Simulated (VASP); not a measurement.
The system is KFeF3.

```
CELL_PARAMETERS angstrom
4.11980 0.00000 0.00000
0.00000 4.11980 0.00000
0.00000 0.00000 4.11980
ATOMIC_POSITIONS crystal
Fe 0.00000 0.00000 0.00000
K 0.50000 0.50000 0.50000
F 0.00000 0.00000 0.50000
F 0.00000 0.50000 0.00000
F 0.50000 0.00000 0.00000
```

| Item | Value |
| --- | --- |
| Program | VASP 6.6.1 |
| Task | relaxation of cell and atoms |
| Functional | revPBE |
| Potentials or basis | VASP PAW PBE potentials, release 64 (Fe, K_sv, F) |
| Cutoff | 600 eV |
| k mesh | 5 × 5 × 5 |
| Occupations | fermi-dirac, width 0.05 eV |
| Spin | collinear spin, ferromagnetic start |
| Starting moments | [3.0, 0.0, 0.0, 0.0, 0.0] μB |

At the start: pressure 5.2 GPa; volume 13.98 Å³/atom.

How do energy, volume and symmetry change on relaxing?

Over 3 steps the energy falls by 16.1 meV/atom and the volume is 15.06 Å³/atom (+7.7 %); space group Pm-3m (No. 221, to 0.05 Å); moment 4.00 μB per cell.

Step by step:
```tsv
step	energy change (eV)	largest force (eV/Å)	pressure (GPa)	volume (Å³)
1	0.0000	0.0000	5.17	69.92
2	-0.0793	0.0000	0.54	74.59
3	-0.0804	0.0000	-0.02	75.28
```

Final structure:
```yaml
crystal:
  lattice:
    - [4.22243, 0.00000, 0.00000]
    - [0.00000, 4.22243, 0.00000]
    - [0.00000, 0.00000, 4.22243]
  atoms:
    - { symbol: Fe, position: [0.00000, 0.00000, 0.00000] }
    - { symbol: K, position: [0.50000, 0.50000, 0.50000] }
    - { symbol: F, position: [0.00000, 0.00000, 0.50000] }
    - { symbol: F, position: [0.00000, 0.50000, 0.00000] }
    - { symbol: F, position: [0.50000, 0.00000, 0.00000] }
```

Caveat: the PAW data sets were made with another functional, which shifts forces and pressure a little; a cell with one magnetic atom can't hold antiferromagnetic order, which such compounds often take.

Cost: the revPBE cell relaxation behind this (5 atoms in its input) took 90 s on one MPI rank of Intel Xeon 6975P-C (Granite Rapids). Launch command: `mpirun -np 1 vasp_std > vasp.out`. The host was shared with other jobs, which can slow a run.
